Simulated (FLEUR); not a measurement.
# HgSe (F-43m) in FLEUR: a series of runs, part 2 of 2

FLEUR MaX-R8.1 (patched build s14).

**3. Band structure, PBE, spin-orbit coupling, no magnetisation**

Changes to inp.xml since step 2:

```diff
@@ -6,3 +6,3 @@
    <calculationSetup>
-      <cutoffs Kmax="3.8" Gmax="11.8" GmaxXC="11.8" numbands="0"/>
+      <cutoffs Kmax="3.8" Gmax="11.8" GmaxXC="11.8" numbands="all"/>
       <scfLoop itmax="60" minDistance="0.00001" maxIterBroyd="15" imix="Anderson" alpha="0.05" precondParam="0.0" spinf="2.0"/>
@@ -11,3 +11,3 @@
       <magnetism jspins="1"/>
-      <soc l_soc="F" theta="0.0" phi="0.0" spav="F"/>
+      <soc l_soc="T" theta="0.0" phi="0.0" spav="F"/>
       <expertModes spex="0" secvar="F"/>
```

Contents of crystal.txt:

```
HgSe
&input cartesian=F /
0.0000000000  3.0390000000  3.0390000000
3.0390000000  0.0000000000  3.0390000000
3.0390000000  3.0390000000  0.0000000000
1.8897261246
1.0 1.0 1.0

2
80 0.0000000000  0.0000000000  0.0000000000
34 0.7500000000  0.7500000000  0.7500000000

&soc 0.0 0.0 /
&kpt div1=6 div2=6 div3=6 gamma=T /
```

Changes to inp.xml (bands) since step 2:

```diff
@@ -6,3 +6,3 @@
    <calculationSetup>
-      <cutoffs Kmax="3.8" Gmax="11.8" GmaxXC="11.8" numbands="0"/>
+      <cutoffs Kmax="3.8" Gmax="11.8" GmaxXC="11.8" numbands="all"/>
       <scfLoop itmax="60" minDistance="0.00001" maxIterBroyd="15" imix="Anderson" alpha="0.05" precondParam="0.0" spinf="2.0"/>
@@ -11,3 +11,3 @@
       <magnetism jspins="1"/>
-      <soc l_soc="F" theta="0.0" phi="0.0" spav="F"/>
+      <soc l_soc="T" theta="0.0" phi="0.0" spav="F"/>
       <expertModes spex="0" secvar="F"/>
```

Potentials or basis: all-electron, FLAPW.

Command:

```sh
$ inpgen -f crystal.txt -profile fastHighL
$ # inp.xml edited to the form shown
$ fleur
$ fleur   # second run, on inp.xml (bands)
```

The program printed:

```text
Welcome to FLEUR        (www.flapw.de)
      MaX-Release 8.1          (www.max-centre.eu)

 ========== k-point set info ==========
 Selected k-point list: default-1
 k-point list type: mesh
 6 x 6 x 6
 Number of k points: 58

 ------------Calculation Setup---------------------------
 Number of OMP-threads    :            1
 Number of basis functions:          430
 --------------------------------------------------------
 Iteration:     1   Distance:       8.70618047 me/bohr^3
 Iteration:     2   Distance:       7.98417797 me/bohr^3
 Iteration:     3   Distance:       4.46718533 me/bohr^3
 Iteration:     4   Distance:       1.26976285 me/bohr^3
 Iteration:     5   Distance:       1.00172793 me/bohr^3
 Iteration:     6   Distance:       0.15544809 me/bohr^3
 Iteration:     7   Distance:       0.07241886 me/bohr^3
 Iteration:     8   Distance:       0.04962877 me/bohr^3
 Iteration:     9   Distance:       0.00693524 me/bohr^3
 Iteration:    10   Distance:       0.00616649 me/bohr^3
 Iteration:    11   Distance:       0.00174736 me/bohr^3
 Iteration:    12   Distance:       0.00019032 me/bohr^3
 Iteration:    13   Distance:       0.00014950 me/bohr^3
 Iteration:    14   Distance:       0.00001957 me/bohr^3
 Iteration:    15   Distance:       0.00000173 me/bohr^3

 ********************************************************************
 Run finished successfully
 Stop message:
   all done
 ********************************************************************
```

output (bands):

```text
Welcome to FLEUR        (www.flapw.de)
      MaX-Release 8.1          (www.max-centre.eu)

 ========== k-point set info ==========
 Selected k-point list: path-1
 k-point list type: path
 Number of k points: 60

 ------------Calculation Setup---------------------------
 Number of OMP-threads    :            1
 Number of basis functions:          433
 --------------------------------------------------------
 Fermi energy correction for metals:
 Fermi energy in bands.* files may not be consistent with last density.
 Please correct it manually (e.g. in band.gnu file).

 Note: Band structure data (together with different weights) is also stored in the banddos.hdf file.
       A convenient way of extracting and plotting the data from that file is by making use of the

 ********************************************************************
 Run finished successfully
 Stop message:
   Charge density postprocessing done.
 ********************************************************************
```

out.xml (last iteration):

```text
<iteration numberForCurrentRun="   15" overallNumber="   15">
         <energyParameters units="Htr">
            <atomicEP atomType="1" spin="1" branch="6s" branchLowest="-4.02" branchHighest="1.59" value="-0.0560033238"/>
            <atomicEP atomType="1" spin="1" branch="6p" branchLowest="-2.09" branchHighest="2.69" value="0.1214390544"/>
            <atomicEP atomType="1" spin="1" branch="5d" branchLowest="-12.47" branchHighest="0.21" value="-0.0431719346"/>
            <atomicEP atomType="1" spin="1" branch="5f" branchLowest="-3.21" branchHighest="2.54" value="0.4193437587"/>
            <loAtomicEP atomType="1" spin="1" branch="5s" branchLowest="-27.89" branchHighest="-4.02" value="-4.0229765540"/>
            <loAtomicEP atomType="1" spin="1" branch="5p" branchLowest="-20.83" branchHighest="-2.09" value="-2.1490095056"/>
            <loAtomicEP atomType="1" spin="1" branch="5p" branchLowest="-20.83" branchHighest="-2.09" value="-2.1490095056"/>
            <loAtomicEP atomType="1" spin="1" branch="5d" branchLowest="-12.47" branchHighest="0.21" value="-0.0681195579"/>
            <loAtomicEP atomType="1" spin="1" branch="5f" branchLowest="-3.21" branchHighest="2.54" value="0.4193319684"/>
            <atomicEP atomType="2" spin="1" branch="4s" branchLowest="-7.45" branchHighest="0.29" value="-0.2980238529"/>
            <atomicEP atomType="2" spin="1" branch="4p" branchLowest="-5.22" branchHighest="0.98" value="0.0362635172"/>
            <atomicEP atomType="2" spin="1" branch="4d" branchLowest="-1.55" branchHighest="2.16" value="0.2986376026"/>
            <atomicEP atomType="2" spin="1" branch="4f" branchLowest="-9.99" branchHighest="3.10" value="0.4648795671"/>
            <loAtomicEP atomType="2" spin="1" branch="3d" branchLowest="-9.99" branchHighest="-1.55" value="-1.5567073335"/>
            <loAtomicEP atomType="2" spin="1" branch="4s" branchLowest="-7.45" branchHighest="0.29" value="-0.2980238529"/>
            <loAtomicEP atomType="2" spin="1" branch="4p" branchLowest="-5.22" branchHighest="0.98" value="0.0333893550"/>
            <loAtomicEP atomType="2" spin="1" branch="4f" branchLowest="-9.99" branchHighest="3.10" value="0.4648781998"/>
         </energyParameters>
         <eigenvalues>
            <eigenvaluesAt spin="1" ikpt="1" k_x="0.00000000" k_y="0.00000000" k_z="0.00000000">
                      -4.0229430302       -4.0229430302       -2.5337604226       -2.5337604226       -1.9426672778
                      -1.9426672778       -1.9426672748       -1.9426672748       -1.5762007911       -1.5762007911
                      -1.5762007883       -1.5762007883       -1.5434549169       -1.5434549169       -1.5433630525
                      -1.5433630525       -1.5433630492       -1.5433630492       -0.3072485054       -0.3072485054
                      -0.1044485503       -0.1044485503       -0.1044485418       -0.1044485418       -0.0573642942
                      -0.0573642942       -0.0340719603       -0.0340719603       -0.0340718503       -0.0340718503
[... 14 lines left out ...]
                       1.4961481449        1.4961481449        1.4970104811        1.4970104811        1.4970107476
[... 74 lines left out ...]
                       1.4740012892        1.4740012892        1.6163625413        1.6163625413        1.6224478110
                       1.6224478110        1.6313886322        1.6313886322        1.6557605954        1.6557605954
                       1.6645853120        1.6645853120
            </eigenvaluesAt>
         </eigenvalues>
         <bandgap value="0.0000002348" units="eV"/>
         <sumValenceSingleParticleEnergies value="-37.0566953017" units="Htr"/>
         <FermiEnergy value="0.1915244130" units="Htr"/>
         <valenceDensity>
            <mtCharges spin="1">
               <mtCharge atomType="1" total="17.6336782" s="2.5061856" p="6.2116610" d="8.9019512" f="0.0114774"/>
               <mtCharge atomType="2" total="14.1984039" s="1.5552948" p="2.5835515" d="10.0437629" f="0.0117202"/>
            </mtCharges>
            <spinDependentCharge spin="1" total="36.0000000" interstitial="4.1679180" mtSpheres="31.8320820"/>
            <totalCharge value="36.0000000000"/>
         </valenceDensity>
         <coreStates atomType="     1" atomicNumber=" 80" spin="1" kinEnergy="  22430.2079415779" eigValSum=" -12097.0654838914" lostElectrons=" 0.000231">
            <state n="1" l="0" j="0.5" energy="-3051.6977344531" weight="1.0000000000"/>
            <state n="2" l="0" j="0.5" energy="-540.1558090513" weight="1.0000000000"/>
            <state n="2" l="1" j="0.5" energy="-518.1400899558" weight="1.0000000000"/>
            <state n="2" l="1" j="1.5" energy="-446.5471509221" weight="2.0000000000"/>
            <state n="3" l="0" j="0.5" energy="-127.9350605257" weight="1.0000000000"/>
            <state n="3" l="1" j="0.5" energy="-118.0413934449" weight="1.0000000000"/>
[... 8 lines left out ...]
            <state n="4" l="3" j="2.5" energy="-3.2967293926" weight="3.0000000000"/>
            <state n="4" l="3" j="3.5" energy="-3.1425645964" weight="4.0000000000"/>
         </coreStates>
         <coreStates atomType="     2" atomicNumber=" 34" spin="1" kinEnergy="   2279.9399622610" eigValSum="  -1390.7948989925" lostElectrons=" 0.000112">
            <state n="1" l="0" j="0.5" energy="-459.0071464597" weight="1.0000000000"/>
            <state n="2" l="0" j="0.5" energy="-58.6401276614" weight="1.0000000000"/>
            <state n="2" l="1" j="0.5" energy="-52.5638692640" weight="1.0000000000"/>
            <state n="2" l="1" j="1.5" energy="-51.0291877956" weight="2.0000000000"/>
            <state n="3" l="0" j="0.5" energy="-7.4480910040" weight="1.0000000000"/>
            <state n="3" l="1" j="0.5" energy="-5.3704449397" weight="1.0000000000"/>
            <state n="3" l="1" j="1.5" energy="-5.1546972881" weight="2.0000000000"/>
         </coreStates>
         <allElectronCharges>
            <spinDependentCharge spin="1" total="114.0000000" interstitial="4.1682592" mtSpheres="109.8317408"/>
            <totalCharge value="113.9999999998"/>
         </allElectronCharges>
         <totalEnergy                                    value="   -22092.1788636385" units="Htr">
            <sumOfEigenvalues                            value="   -13524.9170781856">
               <coreElectrons value="-13487.8603828839"/>
               <valenceElectrons value="-37.0566953017"/>
            </sumOfEigenvalues>
            <densityCoulombPotentialIntegral value="-38100.2158390284"/>
            <densityEffectivePotentialIntegral value="-38703.9840057037"/>
            <chargeDenXCDenIntegral value="-461.8217766897"/>
            <FockExchangeEnergyValence value="0.0000000000"/>
            <FockExchangeEnergyCore value="0.0000000000"/>
            <atomTypeDependentContributions atomType="1">
               <electronNucleiInteractionDifferentMTs value="24773.7049547324"/>
               <MadelungTerm value="-45.1596526680"/>
            </atomTypeDependentContributions>
            <atomTypeDependentContributions atomType="2">
               <electronNucleiInteractionDifferentMTs value="2924.4819584221"/>
               <MadelungTerm value="-15.9695291303"/>
            </atomTypeDependentContributions>
            <tkbTimesEntropy value="0.0000307619"/>
            <freeEnergy value="-22092.1788944005"/>
            <extrapolationTo0K value="-22092.1788790195"/>
         </totalEnergy>
         <densityConvergence units="me/bohr^3">
            <chargeDensity spin="1" distance="0.0000017252"/>
         </densityConvergence>
      </iteration>
```

Hardware: 1 thread of Intel Xeon 6975P-C (Granite Rapids), shared host.

What came out:

| Quantity | Value |
| --- | --- |
| Free energy | -601158.8129 eV |
| Band gap along the path | none (metal or under the smearing width) |
| Valence electrons inside the program's atomic spheres | Hg 17.63; Se 14.20 (radii Hg 2.3, Se 2.3 bohr) |

Levels at the corners of the path, in eV from the Fermi level:
```
point  band 34  band 35  band 36  band 37  band 38  band 39
    Γ    -0.22    -0.01    -0.01    -0.01    -0.01     4.59
    X    -2.41    -2.40    -2.40     2.70     2.70     2.91
    W    -2.72    -2.55    -2.43     3.43     3.63     5.00
    K    -2.89    -2.01    -1.94     2.80     2.88     4.38
    Γ    -0.22    -0.01    -0.01    -0.01    -0.01     4.59
    L    -1.15    -0.98    -0.98     1.02     1.02     5.89
    U    -2.89    -2.01    -1.94     2.80     2.88     4.38
    W    -2.72    -2.55    -2.43     3.43     3.63     5.00
    L    -1.15    -0.98    -0.98     1.02     1.02     5.89
    K    -2.89    -2.01    -1.94     2.80     2.88     4.38
    U    -2.89    -2.01    -1.94     2.80     2.88     4.38
    X    -2.41    -2.40    -2.40     2.70     2.70     2.91
```

Core levels (eV from the Fermi level):
| atom | levels |
| --- | --- |
| 1 Hg | 1s1/2 -83046.1, 2s1/2 -14703.6, 2p1/2 -14104.5, 2p3/2 -12156.4, 3s1/2 -3486.5, 3p1/2 -3217.3, 3p3/2 -2785.7, 4s1/2 -764.2, 3d3/2 -2341.2, 3d5/2 -2248.8, 4p1/2 -648.9, 4p3/2 -544.7, 4d3/2 -356.5, 4d5/2 -337.1, 4f5/2 -94.9, 4f7/2 -90.7 |
| 2 Se | 1s1/2 -12495.4, 2s1/2 -1600.9, 2p1/2 -1435.5, 2p3/2 -1393.8, 3s1/2 -207.9, 3p1/2 -151.3, 3p3/2 -145.5 |
